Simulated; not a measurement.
## Phonon spectrum of NbRh3

Computed with DFT PBEsol, scalar-relativistic, plane waves, PAW. Settings: 420 eV plane-wave cutoff, Γ-centred 12×12×12 mesh, Fermi-Dirac smearing of 0.15 eV. No spin polarisation. Phonons by linear response, acoustic sum rule imposed.

Relaxed structure:
```
Nb Rh
1.0
     3.84714    0.00000    0.00000
     0.00000    3.84714    0.00000
     0.00000    0.00000    3.84714
Nb Rh
1 3
Direct
  0.00000 0.00000 0.00000
  0.00000 0.50000 0.50000
  0.50000 0.00000 0.50000
  0.50000 0.50000 0.00000
```

In a metal, frequencies and elastic constants depend on the k mesh and the smearing, soft modes and shear constants most. Some empty bands missed the eigensolver's threshold. The q mesh is coarse, so values between its points are rough.

Force constants from linear response on a 2×2×2 q mesh.

Path: Γ–X–M–Γ–R–X | R–M. Distance along the path (Å⁻¹), then the branches (cm⁻¹, negative for imaginary):
```
0.000  0 0 0 154 154 154 175 175 175 219 219 219
0.204  44 44 70 156 156 164 174 174 176 219 219 221
0.408  84 84 131 161 161 172 172 178 187 219 219 224
0.613  117 117 159 159 170 170 175 181 206 220 220 226
0.817  139 139 145 145 172 172 182 194 210 221 221 227
1.021  141 142 144 150 166 174 188 197 200 218 222 229
1.225  141 146 152 160 160 179 184 193 207 211 212 236
1.429  137 150 154 165 169 170 183 196 199 202 217 241
1.633  135 152 152 163 174 174 184 190 198 198 221 243
1.922  136 150 152 159 172 174 180 194 203 204 213 240
2.211  114 115 156 160 169 173 174 178 196 212 214 234
2.499  62 68 91 159 164 164 172 174 179 217 218 224
2.788  0 0 0 154 154 154 175 175 175 219 219 219
3.142  78 78 107 164 164 166 169 180 180 216 216 227
3.495  124 124 154 163 163 170 179 184 184 210 210 243
3.849  131 131 134 137 137 139 161 161 204 207 207 254
4.202  110 110 110 124 124 124 148 148 205 205 205 259
4.491  128 129 129 130 132 134 154 159 205 207 208 256
4.780  139 141 142 154 154 162 169 188 205 206 207 247
5.069  140 147 147 148 164 172 195 195 198 212 218 234
5.357  139 139 145 145 172 172 182 194 210 221 221 227
5.459  113 113 114 125 126 126 149 150 205 205 206 259
5.663  128 128 128 136 137 137 153 160 204 204 211 256
5.868  132 142 142 157 157 159 164 176 202 202 217 250
6.072  135 151 151 163 172 172 182 188 199 199 221 244
```

Cost: the PBEsol phonon run behind this took 15 min of wall time on 2 threads (processor not recorded). The program was a development build.
